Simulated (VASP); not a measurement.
# Al3Cu2 (P-3m1) in VASP: notebook, part 2 of 2

VASP 6.6.1. Earlier steps stand in the parts before.

## (5) Molecular dynamics, PBE

Input file INCAR:

```
SYSTEM = Al3Cu2
  ALGO = Fast
  EDIFF = 1E-5
  ENCUT = 420
  GGA = PE
  IBRION = 0
  ISIF = 2
  ISMEAR = 1
  ISYM = 0
  LASPH = .True.
  LCHARG = .False.
  LREAL = Auto
  LWAVE = .False.
  MDALGO = 2
  NELM = 100
  NELMIN = 4
  NSW = 50
  POTIM = 1
  PREC = Normal
  RANDOM_SEED = 712818 0 0
  SIGMA = 0.2
  SMASS = 1
  TEBEG = 300
  TEEND = 300
```

Input file KPOINTS:

```
k-points
0
Gamma
  2 2 2
  0 0 0
```

Input file POSCAR:

```
Al3Cu2
1.0
    8.1839032736      0.0000000000      0.0000000000
   -4.0919516368      7.0874681370      0.0000000000
    0.0000000000      0.0000000000      4.9927787000
Cu Al
8 12
Direct
    0.3333333334      0.1666666666      0.1604878700
    0.3333333334      0.6666666666      0.1604878700
    0.8333333334      0.1666666666      0.1604878700
    0.8333333334      0.6666666666      0.1604878700
    0.1666666666      0.3333333334      0.8395121300
    0.1666666666      0.8333333333      0.8395121300
    0.6666666667      0.3333333334      0.8395121300
    0.6666666666      0.8333333333      0.8395121300
    0.3333333334      0.1666666666      0.6500746500
    0.3333333334      0.6666666666      0.6500746500
    0.8333333334      0.1666666666      0.6500746500
    0.8333333334      0.6666666666      0.6500746500
    0.1666666666      0.3333333334      0.3499253500
    0.1666666666      0.8333333333      0.3499253500
    0.6666666667      0.3333333334      0.3499253500
    0.6666666666      0.8333333333      0.3499253500
    0.0000000000      0.0000000000      0.0000000000
    0.0000000000      0.5000000000      0.0000000000
    0.5000000000      0.0000000000      0.0000000000
    0.5000000000      0.5000000000      0.0000000000
```

Potentials or basis: VASP PAW PBE potentials, release 64 (Cu, Al).

The run is started by

```sh
cat potpaw_PBE.64/Cu/POTCAR potpaw_PBE.64/Al/POTCAR > POTCAR
mpirun -np 1 vasp_std > vasp.out
```

OUTCAR:

```text
SYSTEM = Al3Cu2
   EDIFF = 1E-5
   ENCUT = 420
   GGA = PE
   IBRION = 0
   ISIF = 2
   ISMEAR = 1
   ISYM = 0
   LASPH = .True.
   LREAL = Auto
   NELM = 100
   NELMIN = 4
   NSW = 50
   POTIM = 1
   PREC = Normal
   TEBEG = 300

 ion  position               nearest neighbor table
   1  0.333  0.167  0.160-   9 2.44  19 2.49  20 2.49  17 2.49  14 2.54  15 2.54  13 2.54   9 2.55

   2  0.333  0.667  0.160-  10 2.44  20 2.49  19 2.49  18 2.49  13 2.54  16 2.54  14 2.54  10 2.55

   3  0.833  0.167  0.160-  11 2.44  17 2.49  18 2.49  19 2.49  13 2.54  16 2.54  15 2.54  11 2.55
[... 21 lines left out ...]
  14  0.167  0.833  0.350-   6 2.44   4 2.54   1 2.54   2 2.54   6 2.55  12 2.80   9 2.80  10 2.80
                            18 2.94  17 2.94  19 2.94
  15  0.667  0.333  0.350-   7 2.44   4 2.54   1 2.54   3 2.54   7 2.55  12 2.80   9 2.80  11 2.80
                            18 2.94  20 2.94  19 2.94
  16  0.667  0.833  0.350-   8 2.44   2 2.54   3 2.54   4 2.54   8 2.55  10 2.80  11 2.80  12 2.80
                            20 2.94  19 2.94  17 2.94
  17  0.000  0.000  0.000-   3 2.49   6 2.49   5 2.49   4 2.49   1 2.49   8 2.49  11 2.94  14 2.94
                            13 2.94  12 2.94   9 2.94  16 2.94
  18  0.000  0.500  0.000-   4 2.49   5 2.49   6 2.49   7 2.49   3 2.49   2 2.49  12 2.94  13 2.94
                            14 2.94  15 2.94  11 2.94  10 2.94
  19  0.500  0.000  0.000-   1 2.49   8 2.49   7 2.49   2 2.49   3 2.49   6 2.49   9 2.94  16 2.94
                            15 2.94  10 2.94  11 2.94  14 2.94
  20  0.500  0.500  0.000-   2 2.49   8 2.49   7 2.49   1 2.49   4 2.49   5 2.49  10 2.94  16 2.94
[... 179 lines left out ...]
  external PRESSURE =      43.2735342 kB  Pullay stress =       0.0000000 kB
[... 169 lines left out ...]
  ENERGY OF THE ELECTRON-ION-THERMOSTAT SYSTEM (eV)
  ---------------------------------------------------
% ion-electron   TOTEN  =       -77.729566  see above
  kinetic energy EKIN   =         0.732031
  kin. lattice  EKIN_LAT=         0.000000  (temperature  298.06 K)
  nose potential ES     =        -0.000000
  nose kinetic   EPS    =         0.000000
  ---------------------------------------------------
  total energy   ETOTAL =       -76.997535 eV

[... ionic steps 4 to 47 ...]

--------------------------------------- Ionic step       48  -------------------------------------------

 number of electron     124.0000141 magnetization

------------------------ aborting loop because EDIFF is reached ----------------------------------------
[... 123 lines left out ...]
--------------------------------------- Ionic step       50  -------------------------------------------

 number of electron     124.0000134 magnetization

 Free energy of the ion-electron system (eV)
  ---------------------------------------------------
  ext. energy  EPLUGINS =         0.00000000
  ---------------------------------------------------
  free energy    TOTEN  =       -77.30145560 eV

  energy without entropy =      -77.33081608  energy(sigma->0) =      -77.31124242

 E-fermi :   8.5437     XC(G=0): -10.9553

 val. band max:        8.5411176301   @ k =   0.5000   0.0000   0.0000
 cond. band min:       8.7448677149   @ k =   0.5000   0.0000   0.0000
 fundamental gap:      0.2037500849
 Fermi energy:         8.5436700594

 k-point     1 :       0.0000    0.0000    0.0000
  band No.  band energies     occupation
      1      -2.8574      2.00000
      2      -0.3101      2.00000
      3      -0.2551      2.00000
      4      -0.2312      2.00000
      5       0.2270      2.00000
      6       0.2750      2.00000
[... 658 lines left out ...]
  ENERGY OF THE ELECTRON-ION-THERMOSTAT SYSTEM (eV)
  ---------------------------------------------------
% ion-electron   TOTEN  =       -77.301456  see above
  kinetic energy EKIN   =         0.359158
  kin. lattice  EKIN_LAT=         0.000000  (temperature  146.24 K)
  nose potential ES     =        -0.121136
  nose kinetic   EPS    =         0.065852
  ---------------------------------------------------
  total energy   ETOTAL =       -76.997581 eV
```

OSZICAR:

```text
N       E                     dE             d eps       ncg     rms          rms(c)
DAV:   1     0.921305441912E+03    0.92131E+03   -0.42432E+04  1184   0.169E+03
DAV:   2     0.180617739641E+02   -0.90324E+03   -0.88327E+03  1184   0.402E+02
[... 310 lines left out ...]
       N       E                     dE             d eps       ncg     rms          rms(c)
DAV:   1    -0.773014494073E+02    0.76804E-02   -0.58845E-04  1320   0.474E-01    0.459E-03
RMM:   2    -0.773014557138E+02   -0.63066E-05   -0.70953E-05  1005   0.710E-02    0.103E-02
RMM:   3    -0.773014554132E+02    0.30062E-06   -0.14979E-05   665   0.251E-02    0.299E-03
RMM:   4    -0.773014555957E+02   -0.18250E-06   -0.38328E-06   623   0.125E-02
     50 T=   146. E= -.76997581E+02 F= -.77301456E+02 E0= -.77311242E+02  EK= 0.35916E+00 SP= -.12E+00 SK= 0.66E-01
```

Wall time 13 min (1 thread of Intel Xeon 6975P-C (Granite Rapids), shared host); peak memory 0.39 GiB.

Step by step:
```tsv
step	potential energy change (eV)	largest force (eV/Å)	pressure (GPa)	volume (Å³)	temperature (K)
1	0.0000	0.1323	4.33	289.60	300
3	0.0044	0.2131	4.66	289.60	298
5	0.0213	0.3013	4.61	289.60	291
7	0.0495	0.4142	4.68	289.60	280
9	0.0874	0.5145	4.77	289.60	264
11	0.1326	0.6198	4.85	289.60	246
13	0.1828	0.7225	4.97	289.60	226
15	0.2352	0.8265	4.95	289.60	205
17	0.2873	0.9163	5.08	289.60	184
19	0.3365	0.9875	5.19	289.60	164
21	0.3804	1.0366	5.20	289.60	147
23	0.4173	1.0732	5.27	289.60	132
25	0.4457	1.0847	5.30	289.60	122
27	0.4650	1.0751	5.37	289.60	114
29	0.4753	1.0461	5.35	289.60	111
31	0.4772	1.0331	5.37	289.60	111
33	0.4721	1.0043	5.36	289.60	114
35	0.4618	0.9599	5.36	289.60	119
37	0.4485	0.9031	5.35	289.60	126
39	0.4347	0.8387	5.34	289.60	133
41	0.4226	0.8572	5.31	289.60	140
43	0.4142	0.9078	5.31	289.60	146
45	0.4112	0.9682	5.32	289.60	149
47	0.4146	1.0332	5.33	289.60	150
49	0.4249	1.1011	5.35	289.60	148
50	0.4325	1.1360	5.36	289.60	146
```

Caveat: the k mesh is coarse (spacing up to 0.63 Å⁻¹), so the values aren't converged.

## (6) The reference run

An earlier run on the cell as given: functional PBEsol; potentials or basis VASP PAW PBE potentials, release 64 (Cu, Al); cutoff 520 eV; k mesh 8 × 8 × 6; occupations fermi-dirac, width 0.05 eV; no spin polarisation.

- Pressure: 0.5 GPa
- Largest force: 0.062 eV/Å
- Band gap on the k mesh: none (metal or under the smearing width)

## (7) Summary

| task | level | cell | k mesh | cutoff (eV) | smearing | supercell matrix | temperature | ladder | mesh quality | gap on the mesh (eV) | pressure (GPa) | largest force (eV/Å) |
| --- | --- | --- | --- | --- | --- | --- | --- | --- | --- | --- | --- | --- |
| single point | PBE | as given | 8 × 8 × 6 | 520 | gaussian 0.05 eV | - | - | - | not flagged | none | 4.0 | 0.11 |
| relaxation of the atoms | vdW-DF | atoms relaxed from: atoms moved at random, drawn with an rms of 0.02 Å | 8 × 8 × 6 | 520 | methfessel-paxton 0.2 eV | - | - | - | not flagged | none | 7.6 | - |
| molecular dynamics | PBE | as given | 2 × 2 × 2 | 420 | methfessel-paxton 0.2 eV | [2, 0, 0, 0, 2, 0, 0, 0, 1] | 300 | - | coarse | - | - | - |
| single point | PBEsol | as given | 8 × 8 × 6 | 520 | fermi-dirac 0.05 eV | - | - | free | not flagged | none | 0.5 | 0.06 |

Alike in all rows: potentials or basis VASP PAW PBE potentials, release 64 (Cu, Al); no spin polarisation.

Caveats: some runs use coarse meshes; the PAW data sets were made with another functional, which shifts forces and pressure a little (some runs).

Absolute energies hang on the potentials; compare differences alone.
